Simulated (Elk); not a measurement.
# Semilocal against TB-mBJ bands of NaI (Fm-3m)

```
Na I
1.0
     0.00000    3.23640    3.23640
     3.23640    0.00000    3.23640
     3.23640    3.23640    0.00000
Na I
1 1
Direct
  0.00000 0.00000 0.00000
  0.50000 0.50000 0.50000
```

The conventional cell has a = 6.473 Å, b = 6.473 Å, c = 6.473 Å, α = 90.00°, β = 90.00°, γ = 90.00°. Na (atom 1) is surrounded by 6 I at 3.24 Å. I (atom 2) is surrounded by 6 Na at 3.24 Å.

Unless marked otherwise, the numbers come from LDA, all-electron APW+lo in Elk 11.2.3 with local patches, scalar-relativistic. k mesh 6×6×6, Fermi-Dirac smearing of 0.027 eV, RKmax 7.5. Cell and positions are as listed in the database, not relaxed.

Q: The LDA gap on a 12×12×12 mesh is 3.333 eV. What does the TB-mBJ potential give (12×12×12 mesh)?

A: 5.527 eV with c = 1.285; the least direct gap is 5.527 eV.

Q: How do the optical peaks compare (independent particles; heights depend on the line widths given, and the highest peak can be another feature in each run)?

A: LDA:

- Window top: 25 eV
- Line width: 0.1905 eV
- Further gaussian width: 0.3 eV
- Highest loss peak energy x: 16.24 eV
- Highest loss peak height x: 1.748
- Highest eps2 peak energy x: 5.864 eV
- Highest eps2 peak height x: 6.407
- Refractive index at 1 eV, x-polarised: 2
- Refractive index at 2 eV, x-polarised: 2.064

TB-mBJ:

| Item | Value |
| --- | --- |
| Window top | 25 eV |
| Line width | 0.1088 eV |
| Further gaussian width | 0.3 eV |
| Highest loss peak energy x | 16.16 eV |
| Highest loss peak height x | 2.411 |
| Highest eps2 peak energy x | 7.457 eV |
| Highest eps2 peak height x | 6.614 |
| Refractive index at 1 eV, x-polarised | 1.748 |
| Refractive index at 2 eV, x-polarised | 1.775 |

Q: How do the band masses compare? Directions are Cartesian, branches that no parabola fits are left out, and branches are counted from each run's own edge, so equal numbers needn't be the same band.

A: LDA:

```json
{"Band gap": "3.333 eV"}
```

| side | k a (r.l.u.) | k b (r.l.u.) | k c (r.l.u.) | direction | number | level from edge (eV) | band mass (mₑ) |
| --- | --- | --- | --- | --- | --- | --- | --- |
| valence | 0 | 0 | 0 | 100 | 3 | 0 | -0.353 |
| valence | 0 | 0 | 0 | 100 | 2 | 0 | -1.58 |
| valence | 0 | 0 | 0 | 100 | 1 | 0 | -1.58 |
| conduction | 0 | 0 | 0 | 100 | 1 | 0 | 0.253 |
| valence | 0 | 0 | 0 | 110 | 3 | 0 | -0.298 |
| valence | 0 | 0 | 0 | 110 | 2 | 0 | -1.58 |
| valence | 0 | 0 | 0 | 110 | 1 | 0 | -8.68 |
| conduction | 0 | 0 | 0 | 110 | 1 | 0 | 0.253 |
| valence | 0 | 0 | 0 | 111 | 3 | 0 | -0.284 |
| valence | 0 | 0 | 0 | 111 | 2 | 0 | -3.48 |
| valence | 0 | 0 | 0 | 111 | 1 | 0 | -3.48 |
| conduction | 0 | 0 | 0 | 111 | 1 | 0 | 0.253 |

TB-mBJ:

- Band gap: 5.527 eV

```
      side  k a (r.l.u.)  k b (r.l.u.)  k c (r.l.u.)  direction  number  level from edge (eV)  band mass (mₑ)
   valence             0             0             0        100       3                     0          -0.582
   valence             0             0             0        100       2                     0           -1.97
   valence             0             0             0        100       1                     0           -1.97
conduction             0             0             0        100       1                     0            0.35
   valence             0             0             0        110       3                     0          -0.474
   valence             0             0             0        110       2                     0           -1.97
   valence             0             0             0        110       1                     0           -8.39
conduction             0             0             0        110       1                     0            0.35
   valence             0             0             0        111       3                     0          -0.447
   valence             0             0             0        111       2                     0           -4.01
   valence             0             0             0        111       1                     0           -4.01
conduction             0             0             0        111       1                     0            0.35
```

Q: On TB-mBJ bands, with local fields and a 8×8×8 mesh, what does TDDFT give with the bootstrap kernel?

A: 

```
Window top                            : 25 eV
Line width                            : 0.1088 eV
Further gaussian width                : 0.3 eV
Highest loss peak energy x            : 15.87 eV
Highest loss peak height x            : 1.583
Highest eps2 peak energy x            : 6.936 eV
Highest eps2 peak height x            : 5.963
Refractive index at 1 eV, x-polarised : 1.668
Refractive index at 2 eV, x-polarised : 1.695
```

Q: How do the TB-mBJ gap and conduction levels move with ln V (eV, read on the k mesh of the ground-state run, against the valence maximum; volume scaled by ±3 % with shape and fractional positions held)?

A: 

```
Gap slope      : -1.881 eV
TB-mBJ c slope : -0.0002707
```

| name | level slope (eV) |
| --- | --- |
| Gamma | -1.88 |
| L | 0.5 |
| X | 0.5 |

Q: And with spin-orbit coupling (8×8×8 mesh, c = 1.284)?

A: The gap on the mesh becomes 5.207 eV (second variation, which gives heavy p splittings somewhat low).

Keep in mind: no spin-orbit coupling on heavy atoms; TB-mBJ has no energy functional, levels alone carry meaning; semilocal gaps are low, and what follows the gap (onsets, screening, light masses) shifts with it; this read-out of Elk was held against a second program or published values on a few crystals only; spectra summed at the mesh points alone; TB-mBJ tends to narrow bands, so its masses often come out heavy; local fields cut at few waves; the program warns of few empty states or of its linearisation energies.

Time and hardware: 11 timed runs behind this (inputs of 2 atoms) needed 5.3 s to 4.3 min of wall time each (median 13 s), on one thread of Intel Xeon 6975P-C (Granite Rapids). Launch command: `OMP_NUM_THREADS=1 elk`. The hosts were shared with other jobs.
